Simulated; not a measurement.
**YN: the effect of functional**

The system is YN.

```xyz
2
Lattice="0.0000 2.4055 2.4055 2.4055 0.0000 2.4055 2.4055 2.4055 0.0000" Properties=species:S:1:pos:R:3 pbc="T T T"
Y     0.0000    0.0000    0.0000
N     2.4055    2.4055    2.4055
```

The cell isn't the ideal one: volume scaled by 0.96.

Alike in all runs:

* Program: an electronic-structure code
* Task: single point
* Potentials or basis: all-electron LAPW, scalar-relativistic
* Basis error allowed: 0.001 eV/atom
* k mesh: 9 × 9 × 9
* Occupations: fermi-dirac, width 0.05 eV
* Spin: no spin polarisation

```csv
functional,cutoff,gap on the mesh (eV),pressure (GPa)
LDA,251 eV (chosen from the basis error),0.07,1.1
PBEsol,252 eV (chosen from the basis error),0.08,5.1
r2SCAN,252 eV (chosen from the basis error),?,?
```

**Question.** What does the run with functional r2SCAN give?

**Answer.** gap on the mesh 0.55 eV; pressure 9.9 GPa.

Caveats: an odd mesh through Γ misses points on the zone boundary, where band edges often lie.

Runs at the PBE level aren't shown here.

Wall time of the runs with 2 atoms in the input: LDA single point, 7.2 s; PBEsol single point, 8.2 s; r2SCAN single point, 9.5 s. They ran on one thread of AMD EPYC 7R43 (Zen 3). The times give a sense of scale, and aren't a controlled comparison. The hosts were shared, so the times are rough. The program was a development build.
